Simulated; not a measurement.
# Bi2Te2Se (R-3m): further runs

The runs below take Bi2Te2Se through relaxation of cell and atoms, single point, with BLYP+D3(BJ), BLYP+D4, PBE.

Program: an electronic-structure code. These are calculated values, not measurements. Logs are shortened: lines on timing, memory, paths and dates and some standing lists are left out, and cuts for length are marked.

### Step 1. The crystal as given

Symmetry: R-3m, No. 166, trigonal system. The conventional cell has a = 4.322 Å, b = 4.322 Å, c = 31.757 Å, α = 90.00°, β = 90.00°, γ = 120.00°. Around Bi (site symmetry 3m) lie 3 Te at 3.05 Å and 3 Se at 3.11 Å. Around Te (site symmetry 3m) lie 3 Bi at 3.05 Å. Around Se (site symmetry -3m) lie 6 Bi at 3.11 Å.

The cell is a database's computed one.

### Step 2. Relaxation of cell and atoms, BLYP+D3(BJ)

Input file input.yaml:

```yaml
crystal:
  lattice:
    - [2.1609687617, 1.2476358963, 10.5855712543]
    - [-2.1609687617, 1.2476358963, 10.5855712543]
    - [0.0, -2.4952717926, 10.5855712543]
  atoms:
    - { symbol: Bi, position: [0.39172124, 0.39172124, 0.39172124] }
    - { symbol: Bi, position: [0.60827876, 0.60827876, 0.60827876] }
    - { symbol: Te, position: [0.78040487, 0.78040487, 0.78040487] }
    - { symbol: Te, position: [0.21959513, 0.21959513, 0.21959513] }
    - { symbol: Se, position: [0.0, 0.0, 0.0] }
hamiltonian:
  xc: blyp
  pseudopotentials: { kind: paw }
  dispersion: d3bj
kpoints:
  mp_grid: { grid: [7, 7, 7] }
scf:
  occupations: { method: fermi_dirac, width: 0.05 }
output:
  forces: true
  stress: true
relax:
  f_tol: 0.01
  max_steps: 40
  cell: { stress_tol: 0.05 }
```

Potentials or basis: built-in PAW.

On the command line:

```
> dft run input.yaml --threads 2 --pin off --max-ram 5632MiB --backend cpu --events-out ev --progress --plain --runs-dir out
```

What it wrote:

```text
Warning: RAYON_NUM_THREADS=2 ignored (pool sized by the plan → 2); use --threads N
basis.fft_grid_basis auto: the FFT boxes are laid along the combinations [[1, 0, -1], [0, 1, -1], [0, 0, 1]] of the cell's own vectors, 4.322, 4.322 and 10.876 Å long. The dense box has 30×30×75 points. Along the cell's own vectors, as sized, it would have 75×75×75, 6.25 times as many. Of the 12 symmetry operations that the crystal satisfies within crystal.symmetry.tolerance (time reversal apart; of a slab, those that keep its plane) the dense box along the cell's own vectors carries 12, and the one as laid loses 8 of those. basis.fft_grid_basis: typed keeps the cell's own vectors: state it where this run's energies or levels are differenced outside the engine with another run's, or held beside a run that keeps those vectors.
Engine: dft, x86_64-unknown-linux-gnu
Pseudopotentials: kind: paw
Pseudopotential: Bi, paw, valence charge 15, recommended cutoff 420 eV (normal), Bi.paw
Pseudopotential: Te, paw, valence charge 16, recommended cutoff 420 eV (normal), Te.paw
Pseudopotential: Se, paw, valence charge 16, recommended cutoff 420 eV (normal), Se.paw
Functional definition: BLYP
  parameter beta = 0.0042
  parameter a = 0.04918
  parameter b = 0.132
  parameter c = 0.2533
  parameter d = 0.349
  exchange = b88_x(beta = beta)
  correlation = lyp_c(a = a, b = b, c = c, d = d)
Crystal: 5 atoms, lattice volume = 171.239 Å³
Basis set: ecut = 420 eV, 3335 PW (Γ), FFT grids on a1−a3, a2−a3, a3, exchange–correlation on 60×60×150 points (8 copies of the dense FFT grid, shifted against one another)
Bands: 47, of which v1, the nominal top of the filled ones, is band 39 counted from 1 (38 counted from 0)
Symmetry: 12 space group operations
Space group: R-3m (ITA 166), of the structure as read, at distance tolerance 5.6e-5 Å
k-points: 44 of 343
Non-local potential: Bi, projectors of the file, l = 0: 2, l = 1: 2, l = 2: 2, l = 3: 2
Non-local potential: Te, projectors of the file, l = 0: 2, l = 1: 2, l = 2: 2, l = 3: 2
Non-local potential: Se, projectors of the file, l = 0: 2, l = 1: 2, l = 2: 3, l = 3: 1
PAW form: soft (Blöchl's): semilocal exchange-correlation on the pseudo side does not see the compensation charge
PAW frozen core: Bi, regenerated for the run's functional, and the local potential with it (the file was generated under x = pbe(κ = 0.804, μ = 0.2195149727645171), c = pbe(β = 0.06672455060314922))
PAW frozen core: Te, regenerated for the run's functional, and the local potential with it (the file was generated under x = pbe(κ = 0.804, μ = 0.2195149727645171), c = pbe(β = 0.06672455060314922))
PAW frozen core: Se, regenerated for the run's functional, and the local potential with it (the file was generated under x = pbe(κ = 0.804, μ = 0.2195149727645171), c = pbe(β = 0.06672455060314922))
PAW one-centre angular grid: Bi, 590 points (default); XC on 64 Gauss nodes
PAW one-centre angular grid: Te, 590 points (default); XC on 64 Gauss nodes
PAW one-centre angular grid: Se, 590 points (default); XC on 64 Gauss nodes
Initial density: superposition of atomic densities (neutral atoms: chi_scale 0, normalization atom), corrected by the library's trained network
Initial wavefunctions: pseudopotential atomic-orbital guess
Functional: x = b88, c = lyp
SCF iter   1: F=—  HF=-44331.332957 eV  |F-HF|=—  |Δ(HF+E_count)|=         —  Δρ=5.46e-3  dr2=7.41e-2  ethr=1.77e-3  ⟨swp⟩=8.9  Hψ=9037  notcnv=0  defer=3
preconditioner: auto → Resta (q_TF=auto, 2.393 Å⁻¹)  ε∞=4.0  [insulator: Δε(μ)=0.561 eV  Ē_g=8.707 eV  σ=0.050 eV  W_gap=0.99  n_scr=44 (ndim 8)  ℏωp=15.0 eV  f_vac=0.050  D(μ)=0.00/eV (n_scr^D=0)  ε∞_Penn≈4.0]
SCF iter   2: F=—  HF=-44331.314290 eV  |F-HF|=—  |Δ(HF+E_count)|=   1.87e-2  Δρ=2.53e-3  dr2=1.36e-2  ethr=9.50e-5  ⟨swp⟩=2.0  Hψ=2920  notcnv=0  defer=61
SCF iter   3: F=—  HF=-44331.311338 eV  |F-HF|=—  |Δ(HF+E_count)|=   2.95e-3  Δρ=9.50e-4  dr2=6.11e-3  ethr=1.74e-5  ⟨swp⟩=2.1  Hψ=3583  notcnv=0  defer=61
SCF iter   4: F=—  HF=-44331.310731 eV  |F-HF|=—  |Δ(HF+E_count)|=   6.07e-4  Δρ=4.23e-4  dr2=1.26e-3  ethr=7.83e-6  ⟨swp⟩=2.0  Hψ=2230  notcnv=0  defer=61
SCF iter   5: F=—  HF=-44331.310655 eV  |F-HF|=—  |Δ(HF+E_count)|=   7.63e-5  Δρ=1.58e-4  dr2=6.85e-5  ethr=1.61e-6  ⟨swp⟩=2.0  Hψ=3593  notcnv=0  defer=61
SCF iter   6: F=—  HF=-44331.310535 eV  |F-HF|=—  |Δ(HF+E_count)|=   1.20e-4  Δρ=6.06e-5  dr2=7.01e-6  ethr=8.78e-8  ⟨swp⟩=2.0  Hψ=3725  notcnv=0  defer=61
SCF iter   7: F=—  HF=-44331.310543 eV  |F-HF|=—  |Δ(HF+E_count)|=   8.01e-6  Δρ=1.62e-5  dr2=6.13e-7  ethr=8.99e-9  ⟨swp⟩=2.0  Hψ=2552  notcnv=0  defer=61
SCF iter   8: F=-44331.310544 eV  HF=-44331.310544 eV  |F-HF|=4.49e-8  |Δ(HF+E_count)|=   5.85e-7  Δρ=3.64e-6  dr2=2.60e-8  ethr=1.28e-10  ⟨swp⟩=5.1  Hψ=8003  notcnv=0
[... 44 lines left out ...]
Crystal: 5 atoms, lattice volume = 159.660 Å³
Basis set: ecut = 420 eV, 3153 PW (Γ), FFT grids on a1−a3, a2−a3, a3, exchange–correlation on 60×60×150 points (8 copies of the dense FFT grid, shifted against one another)
iter 1 solved again at ethr=1.59e-7 eV; its pass at ethr=3.10e-3 eV (dr2=1.24e-4 eV) is discarded
SCF iter   1: F=—  HF=-44331.446001 eV  |F-HF|=—  |Δ(HF+E_count)|=         —  Δρ=2.48e-4  dr2=1.20e-4  ethr=1.59e-7  ⟨swp⟩=3.0  Hψ=10941  notcnv=0
preconditioner: auto → Kerker (q_TF=auto, 2.421 Å⁻¹)  [metal: Δε(μ)=0.078 eV  Ē_g=8.757 eV  σ=0.050 eV  W_gap=0.37  n_scr=42 (ndim 8)  ℏωp=15.6 eV  f_vac=0.026  D(μ)=0.05/eV (n_scr^D=0)]
SCF iter   2: F=—  HF=-44331.445994 eV  |F-HF|=—  |Δ(HF+E_count)|=   7.21e-6  Δρ=1.57e-4  dr2=5.99e-5  ethr=1.54e-7  ⟨swp⟩=1.0  Hψ=2068  notcnv=0
SCF iter   3: F=—  HF=-44331.445984 eV  |F-HF|=—  |Δ(HF+E_count)|=   1.07e-5  Δρ=3.06e-5  dr2=5.02e-6  ethr=7.68e-8  ⟨swp⟩=2.0  Hψ=2462  notcnv=0
SCF iter   4: F=—  HF=-44331.445872 eV  |F-HF|=—  |Δ(HF+E_count)|=   1.12e-4  Δρ=1.52e-5  dr2=1.13e-6  ethr=6.44e-9  ⟨swp⟩=2.2  Hψ=3608  notcnv=0
SCF iter   5: F=—  HF=-44331.445871 eV  |F-HF|=—  |Δ(HF+E_count)|=   2.06e-7  Δρ=7.03e-6  dr2=5.71e-7  ethr=1.45e-9  ⟨swp⟩=2.0  Hψ=3785  notcnv=0
SCF iter   6: F=—  HF=-44331.445871 eV  |F-HF|=—  |Δ(HF+E_count)|=   3.37e-8  Δρ=2.99e-6  dr2=1.03e-7  ethr=7.33e-10  ⟨swp⟩=2.0  Hψ=2691  notcnv=0
SCF iter   7: F=-44331.445871 eV  HF=-44331.445871 eV  |F-HF|=7.92e-9  |Δ(HF+E_count)|=   1.15e-8  Δρ=1.38e-6  dr2=1.13e-8  ethr=3.04e-11  ⟨swp⟩=4.0  Hψ=8083  notcnv=0
SCF 5 converged in 7 iterations: F = -44331.445871 eV  dr2 = 1.13e-8
relax step   5: F+E_penalty+E_count = -44331.44587144 eV  Δ(F+E_penalty+E_count) = -2.225e-4 eV  max|allowed force component| = 7.592e-3 eV/Å  Δτ_max = 0.0089 Å  P = -0.024 GPa  Ω = 159.660 Å³  energy of the carried Pulay correction = +2.339e-3 eV  (7 SCF iters, dr2 threshold 2.37e-8 eV, accepted)
Basis set: ecut = 420 eV, 3153 PW (Γ), FFT grids on a1−a3, a2−a3, a3, exchange–correlation on 60×60×144 points (8 copies of the dense FFT grid, shifted against one another)
Initial wavefunctions: pseudopotential atomic-orbital guess (no wavefunctions were taken with the density)
iter 1 solved again at ethr=1.98e-7 eV; its pass at ethr=3.10e-3 eV (dr2=1.54e-4 eV) is discarded
SCF iter   1: F=—  HF=-44331.443784 eV  |F-HF|=—  |Δ(HF+E_count)|=         —  Δρ=1.03e-4  dr2=2.29e-6  ethr=1.98e-7  ⟨swp⟩=4.0  Hψ=14936  notcnv=0
SCF iter   2: F=—  HF=-44331.443825 eV  |F-HF|=—  |Δ(HF+E_count)|=   4.13e-5  Δρ=5.45e-5  dr2=6.62e-7  ethr=2.94e-9  ⟨swp⟩=2.0  Hψ=3686  notcnv=0
SCF iter   3: F=—  HF=-44331.443840 eV  |F-HF|=—  |Δ(HF+E_count)|=   1.48e-5  Δρ=9.78e-6  dr2=4.30e-8  ethr=8.48e-10  ⟨swp⟩=2.7  Hψ=3381  notcnv=0
SCF iter   4: F=—  HF=-44331.443840 eV  |F-HF|=—  |Δ(HF+E_count)|=   2.87e-7  Δρ=1.97e-6  dr2=3.99e-9  ethr=5.51e-11  ⟨swp⟩=2.0  Hψ=3786  notcnv=0
SCF iter   5: F=—  HF=-44331.443840 eV  |F-HF|=—  |Δ(HF+E_count)|=  8.51e-10  Δρ=4.47e-7  dr2=8.84e-10  ethr=5.12e-12  ⟨swp⟩=2.0  Hψ=3785  notcnv=0
SCF iter   6: F=—  HF=-44331.443840 eV  |F-HF|=—  |Δ(HF+E_count)|=  8.15e-10  Δρ=1.52e-7  dr2=2.91e-10  ethr=1.13e-12  ⟨swp⟩=1.0  Hψ=2068  notcnv=0
SCF iter   7: F=—  HF=-44331.443840 eV  |F-HF|=—  |Δ(HF+E_count)|=  3.64e-11  Δρ=6.59e-8  dr2=6.49e-11  ethr=1.00e-12  ⟨swp⟩=1.0  Hψ=2068  notcnv=0
SCF iter   8: F=-44331.443840 eV  HF=-44331.443840 eV  |F-HF|=7.28e-12  |Δ(HF+E_count)|=  7.28e-12  Δρ=2.02e-8  dr2=1.11e-12  ethr=1.00e-12  ⟨swp⟩=5.0  Hψ=6801  notcnv=0
SCF 6 converged in 8 iterations: F = -44331.443840 eV  dr2 = 1.11e-12
relax step   6: F+E_penalty+E_count = -44331.44384007 eV  Δ(F+E_penalty+E_count) = +2.031e-3 eV  max|allowed force component| = 7.665e-3 eV/Å  Δτ_max = 0.0000 Å  P = -0.029 GPa  Ω = 159.660 Å³  stress off target by 3.53e-2 GPa  SCF on the basis re-selected at this cell (its energy is not comparable with the rows above)  (8 SCF iters)
basis re-selected at this cell: Δ(F+E_penalty+E_count) = +2.031e-3 eV, ΔP = -0.005 GPa vs the last step (what re-selecting the basis moved, of the pressure what is left beyond the Pulay correction that the steps carried, after the strain that the cell walked since its last selection, with what the two solves' SCF thresholds leave and, on support functions, any second-order correction that the steps lacked; it is no measure of the basis error at this ecutwfc). The dense FFT grid was sized anew with the basis: this SCF ran on 30×30×72 points, the steps before it on 30×30×75, so part of this shift can come from that change (see relax.cell in the input reference). This SCF's stress stands 3.53e-2 GPa from its target on what of the cell is left free (relax.cell.stress_tol is 5.00e-2 GPa) and its largest allowed force component is 7.66e-3 eV/Å (relax.f_tol is 1.00e-2 eV/Å): within both
SCF converged after 8 iterations
Free energy (F): -44331.443840 eV
Harris-Foulkes:  -44331.443840 eV  (|F-HF|=7.28e-12)
Internal energy: -44331.443428 eV  (E = F + TS)
E sigma→0 (E₀):  -44331.443634 eV
Entropy (-TS):   -0.000412 eV (-0.082 meV/atom)
Fermi energy:    9.805526 eV
--- Per-component energies (eV) ---
  E_band       = -1067.558813
  E_kinetic    = 1088.990919
  E_local      = -8138.751474  (includes V_loc(G=0)·N_el)
  E_nonlocal   = -108.108995
  E_hartree    = 3887.403958
  E_xc         = -648.709501
  E_vxc        = -584.938827  (∫ρ·V_xc dr)
  E_paw        = -32672.607482  (= ΣΔE_a)
  E_vpaw       = -1099.556257  (= ΣTr[D̂ρ^β])
  E_aug_tail   = -0.002033  (compensation charges beyond the density's cutoff)
  E_ewald      = -7734.593685
  E_disp       = -5.101530  (pairwise vdW)
  E_core_change = 0.036396  (= ΣΔE_core)
  E_smearing   = -0.000412  (= −TS)
  E_closure    = 0.000000  (closes the sum)
  Σ components = -44331.443840   (vs F -44331.443840, Δ=0.00e0)
--- Forces (eV/Å), atoms counted from 1 ---
  atom   1  Bi    -0.00000000     0.00000000    -0.00766482
  atom   2  Bi     0.00000000    -0.00000000     0.00766482
  atom   3  Te    -0.00000000     0.00000000     0.00067394
  atom   4  Te     0.00000000    -0.00000000    -0.00067394
  atom   5  Se     0.00000000     0.00000000    -0.00000000
  max |Σ_I F_I| component: 2.31e-18 eV/Å
--- Stress (GPa, compression-positive) ---
       -0.026277       0.000000       0.000000
        0.000000      -0.026277      -0.000000
        0.000000      -0.000000      -0.035296
  P = ⅓ Tr σ = -0.0293 GPa (-0.293 kbar)
--- Relaxed structure (5 steps of the walk, 5 accepted, 1 SCFs on fresh bases) ---
  F+E_penalty+E_count = -44331.44384007 eV   max|allowed force component| = 7.665e-3 eV/Å   (the final SCF, on the basis selected at the relaxed cell)
  cell:  # Å, volume = 159.6602 Å³
    - [2.1620330054240355, 1.2482503376784224, 9.860100620524634]
    - [-2.1620330054240355, 1.2482503376784224, 9.860100620524634]
    - [7.0630848701974065e-34, -2.496500675356845, 9.860100620524634]
  atoms:
    - { symbol: Bi, position: [0.39547296140542887, 0.39547296140542887, 0.39547296140542887] }
    - { symbol: Bi, position: [0.6045270385945714, 0.6045270385945714, 0.6045270385945714] }
    - { symbol: Te, position: [0.788607311362403, 0.788607311362403, 0.788607311362403] }
    - { symbol: Te, position: [0.21139268863759697, 0.21139268863759697, 0.21139268863759697] }
    - { symbol: Se, position: [3.381466964884794e-35, 6.334938796701095e-36, 1.223827080118214e-34] }
```

Wall time 2.5 min (2 threads of Intel Xeon at 2.50GHz (Skylake/Cascade Lake), shared host); peak memory 0.67 GiB.

Results:

```
Free energy                            : -44331.4438 eV
Relaxed volume                         : 31.93 Å³/atom
Relaxed cell                           : a = 10.171 Å, b = 10.171 Å, c = 10.171 Å, α = 24.55°, β = 24.55°, γ = 24.55°
Space group after relaxing (to 0.05 Å) : R-3m (No. 166)
Energy gained by relaxing              : 26.7 meV/atom
Ionic steps                            : 6
Pressure after relaxing                : 0.0 GPa
Largest force after relaxing           : 0.008 eV/Å
```

Forces on the atoms (eV/Å):
```
Bi   0.000  0.000 -0.008
Bi   0.000  0.000  0.008
Te   0.000  0.000  0.001
Te   0.000  0.000 -0.001
Se   0.000  0.000  0.000
```

Step by step:
```tsv
step	energy change (eV)	largest force (eV/Å)	volume (Å³)
1	0.0000	0.3249	171.24
2	-0.0933	0.2316	162.59
3	-0.1262	0.1407	157.97
4	-0.1351	0.0195	159.59
5	-0.1353	0.0076	159.66
6	-0.1333	0.0077	159.66
```

Final structure:
```
Bi Te Se
1.0
     2.16203    1.24825    9.86010
    -2.16203    1.24825    9.86010
     0.00000   -2.49650    9.86010
Bi Te Se
2 2 1
Direct
  0.39547 0.39547 0.39547
  0.60453 0.60453 0.60453
  0.78861 0.78861 0.78861
  0.21139 0.21139 0.21139
  0.00000 0.00000 0.00000
```

Caveat: the plane-wave basis is chosen anew once the cell has moved, so the energies of steps on either side of that aren't comparable; spin-orbit coupling is left out, which moves the levels of the heavy elements; the PAW data sets come from PBE, with cores solved anew for the run's functional, which leaves a small shift of forces and pressure.

[end of part 1 of 2]
